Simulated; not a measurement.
## InPt₃: what a set of calculations says

Plane-wave DFT with scalar-relativistic PAW potentials. The crystal relaxes under PBE to Pm-3m with a = 4.049 Å, 16.60 Å³/atom. No spin polarisation.

```cif
data_structure
_symmetry_space_group_name_H-M 'Pm-3m'
_symmetry_Int_Tables_number 221
_cell_length_a 4.0490
_cell_length_b 4.0490
_cell_length_c 4.0490
_cell_angle_alpha 90.000
_cell_angle_beta 90.000
_cell_angle_gamma 90.000
_cell_volume 66.38
loop_
_atom_site_label
_atom_site_type_symbol
_atom_site_symmetry_multiplicity
_atom_site_Wyckoff_symbol
_atom_site_fract_x
_atom_site_fract_y
_atom_site_fract_z
_atom_site_occupancy
In1 In 1 a 0.00000 0.00000 0.00000 1
Pt1 Pt 3 c 0.50000 0.50000 0.00000 1
```

Each line comes from a run of its own, at the level named and at that level's relaxed cell.

- Compression. r2SCAN: B0 = 218 GPa, B' = 5.4.
- Elasticity. LDA: B = 243, G = 80, E = 217 GPa, ν = 0.35 (Hill).
- Under pressure. PBEsol: at 60 GPa the volume is 84.5 % of its rest value, relaxed within the start's symmetry (group found there: Pm-3m).

All values are for 0 K without zero-point motion.

Spin–orbit coupling is left out, which can shift energies with elements as heavy as these.

Cost: 17 of the runs behind this (inputs of 4 atoms) needed 7.3 s to 1.8 min of wall time each (median 21 s), on 1 to 4 threads of various Arm Neoverse and Intel Xeon processors. The hosts were shared with other jobs. The program was a development build.
